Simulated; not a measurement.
Input and command of a plane-wave DFT calculation:

```yaml
crystal:
  lattice:
    - [5.9678636572, 0.0, 0.0]
    - [0.0, 3.609534131, 0.0]
    - [0.0, 0.0, 7.0379864082]
  atoms:
    - { symbol: Ca, position: [0.2514487204, 0.25, 0.8941649204] }
    - { symbol: Ca, position: [0.7485512796, 0.75, 0.1058350796] }
    - { symbol: Ca, position: [0.7514487204, 0.25, 0.6058350796] }
    - { symbol: Ca, position: [0.2485512796, 0.75, 0.3941649204] }
    - { symbol: F, position: [0.4852475078, 0.25, 0.1597665718] }
    - { symbol: F, position: [0.5147524922, 0.75, 0.8402334282] }
    - { symbol: F, position: [0.9852475078, 0.25, 0.3402334282] }
    - { symbol: F, position: [0.0147524922, 0.75, 0.6597665718] }
    - { symbol: F, position: [0.6408437873, 0.75, 0.4223825394] }
    - { symbol: F, position: [0.3591562127, 0.25, 0.5776174606] }
    - { symbol: F, position: [0.1408437873, 0.75, 0.0776174606] }
    - { symbol: F, position: [0.8591562127, 0.25, 0.9223825394] }
basis:
  ecutwfc: 420
kpoints:
  mp_grid: { grid: [4, 6, 4] }
hamiltonian:
  xc: lda
scf:
  occupations: { method: gaussian, width: 0.02 }
output:
  forces: true
  stress: true
  eigenvalues: true
relax:
  adjacent_minimum: "off"
  f_tol: 0.01
  max_steps: 30
  cell: { stress_tol: 0.1, fix: [volume] }
```

```bash
dft run input.yaml --threads 2 --pin off --max-ram 5120MiB --backend cpu --events-out ev --progress --plain --runs-dir out
```

Processor: AMD EPYC (Zen 3), 2 threads, on a host shared with other jobs.

Task: How long does it run, and how much memory does it take?

Result: About 2.5 min on 2 threads of AMD EPYC (Zen 3), on a shared host, peak memory 0.57 GiB. It solves 60 bands at 36 k points (the mesh reduced by symmetry) with about 2957 plane waves, in 36 SCF iterations over 6 ionic steps.
